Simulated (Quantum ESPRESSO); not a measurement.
TePdSe under changes of volume

One of the cells (22.392 Å³/atom); the others are scaled copies at fixed shape and fractional positions:

```
Te Pd Se
1.0
     3.92744    0.00000    0.00000
    -1.96372    3.40126    0.00000
     0.00000    0.00000    5.02889
Te Pd Se
1 1 1
Direct
  0.00000 0.00000 0.73055
  0.33333 0.66667 0.00891
  0.66667 0.33333 0.26054
```

The cell comes from a database or a generator and needn't be the stable form of this composition.

| Property | Result |
| --- | --- |
| Program | Quantum ESPRESSO 7.5 |
| Functional | r2SCAN |
| Potentials or basis | SG15 PBE 1.2 |
| Cutoff | 952 eV |
| Density cutoff | 3810 eV |
| k mesh | 4 × 4 × 3 |
| Occupations | fermi-dirac, width 0.05 eV |
| Spin | no spin polarisation |

| volume (Å³/atom) | energy over the lowest point (meV/atom) | pressure (GPa) | largest force (eV/Å) |
| --- | --- | --- | --- |
| 21.049 | 26.65 | 6.9 | 0.201 |
| 21.497 | ? | ? | ? |
| 21.945 | 2.49 | 1.9 | 0.236 |
| 22.392 | 0.00 | -0.1 | 0.359 |
| 22.840 | 2.95 | -2.0 | 0.481 |
| 23.288 | 10.70 | -3.6 | 0.619 |
| 23.736 | 22.72 | -5.0 | 0.744 |

Q: What does the run at 21.497 Å³/atom give?

A: Energy over the lowest point 11.11 meV/atom; pressure 4.3 GPa; largest force 0.110 eV/Å.

Worked out: A Birch-Murnaghan fit of order 3 (a polynomial in V^(-2/3)) to the other rows has its minimum at 22.36 Å³/atom with B0 = V·E''(V) = 98 GPa and B' = 5.1 at fixed shape and positions, which overstates the stiffness. It gives 11.10 meV/atom at 21.497 Å³/atom, against the run's 11.11, and -dE/dV = 4.3 GPa, against 4.3.

Energies are extrapolated to zero smearing.

Caveats: all runs use coarse meshes; the potentials were made for another functional, which shifts forces and pressure.

Time and hardware: 7 timed runs behind this (r2SCAN single point; inputs of 3 atoms) needed 1.9 to 2.2 min of wall time each (median 1.9 min), on 2 MPI ranks of Arm Neoverse V2. Launch command: `OMP_NUM_THREADS=1 mpirun -n 2 pw.x -nk 2 -in pw.in > pw.out`. The hosts were shared, so the times are rough.
